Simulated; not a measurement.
# LaGaO3 (R-3c): other levels of theory at one geometry

The task here is to estimate one member of a computed series from the others.

Computed with an electronic-structure code (DFT at several levels, plane waves, PAW, unless a step's input says otherwise).

1 further run of the same task is left out (it didn't finish).

### Starting point

The structure is trigonal, space group R-3c (No. 167). Conventional cell: a = 5.595 Å, b = 5.595 Å, c = 13.461 Å, α = 90.00°, β = 90.00°, γ = 120.00°. La (site symmetry 32) is surrounded by 3 O at 2.41 Å. Around Ga (site symmetry -3) lie 6 O at 2.00 Å. O (site symmetry 2) has 2 Ga at 2.00 Å and 1 La at 2.41 Å as nearest neighbours.

Structure file:

```cif
data_structure
_symmetry_space_group_name_H-M 'R-3c:H'
_symmetry_Int_Tables_number 167
_cell_length_a 5.5949
_cell_length_b 5.5949
_cell_length_c 13.4611
_cell_angle_alpha 90.000
_cell_angle_beta 90.000
_cell_angle_gamma 120.000
_cell_volume 364.92
loop_
_atom_site_label
_atom_site_type_symbol
_atom_site_symmetry_multiplicity
_atom_site_Wyckoff_symbol
_atom_site_fract_x
_atom_site_fract_y
_atom_site_fract_z
_atom_site_occupancy
La1 La 6 a 0.33333 0.66667 0.91667 1
Ga1 Ga 6 b 0.00000 0.00000 0.00000 1
O1 O 18 e 0.56884 0.00000 0.25000 1
```

An earlier run at PBE left this cell at 12.164 Å³/atom and 0.00 GPa (6×6×6 mesh), gap on the mesh 3.36 eV.

Levels to run: PBE+SOC; r²SCAN; PBEsol; LDA. Hardware: 4 threads of Arm Neoverse V1, shared host.

The first run:

Contents of input.yaml:

```yaml
crystal:
  lattice:
    - [2.797457139, 1.6151126323, 4.4870222698]
    - [-2.797457139, 1.6151126323, 4.4870222698]
    - [0.0, -3.2302252645, 4.4870222698]
  atoms:
    - { symbol: La, position: [0.25, 0.25, 0.25] }
    - { symbol: La, position: [0.75, 0.75, 0.75] }
    - { symbol: Ga, position: [0.0, 0.0, 0.0] }
    - { symbol: Ga, position: [0.5, 0.5, 0.5] }
    - { symbol: O, position: [0.8188359656, 0.6811640344, 0.25] }
    - { symbol: O, position: [0.25, 0.8188359656, 0.6811640344] }
    - { symbol: O, position: [0.6811640344, 0.25, 0.8188359656] }
    - { symbol: O, position: [0.1811640344, 0.3188359656, 0.75] }
    - { symbol: O, position: [0.75, 0.1811640344, 0.3188359656] }
    - { symbol: O, position: [0.3188359656, 0.75, 0.1811640344] }
basis:
  ecutwfc: 420
  ecutrho_ratio: 4
kpoints:
  mp_grid: { grid: [6, 6, 6] }
hamiltonian:
  xc: pbe
scf:
  occupations: { method: gaussian, width: 0.05 }
output:
  forces: true
  stress: true
  eigenvalues: true
  populations: true
  hubbard: { sites: [{ species: La, l: f }] }
  dos: { projected: true, de: 0.02 }
  write_density: true
  write_potential: true
  elf: true
  volumetric_format: npy
magnetization:
  noncollinear: true
  spin_orbit: true
```

Command:

```console
> dft run input.yaml --threads 4 --pin off --max-ram 8192MiB --backend cpu --events-out ev --progress --plain --runs-dir out
```

Steps of the session up to this table: PBE+SOC; r²SCAN; PBEsol; LDA.

One table of the session follows, with a row left open; its other results are not shown here.

| level | gap on the mesh (eV) | pressure (GPa) |
| --- | --- | --- |
| PBE | 3.36 | 0.0 |
| LDA | ? | ? |
| PBEsol | 3.29 | -6.6 |
| PBE+SOC | 3.36 | 0.0 |
| r²SCAN | 4.06 | -5.0 |

**Question.** Estimate the row for LDA.

**Answer.** gap on the mesh (eV): 3.24; pressure (GPa): -11.7. In the column «gap on the mesh (eV)» it is the lowest.

The pressure runs from -11.7 GPa (LDA) to 0.0 GPa (PBE); a negative pressure means that level wants a smaller cell, a positive one a larger cell. The gap is widest with r²SCAN (4.06 eV) and narrowest with LDA (3.24 eV). Total energies of different levels have different zeros and can't be compared.
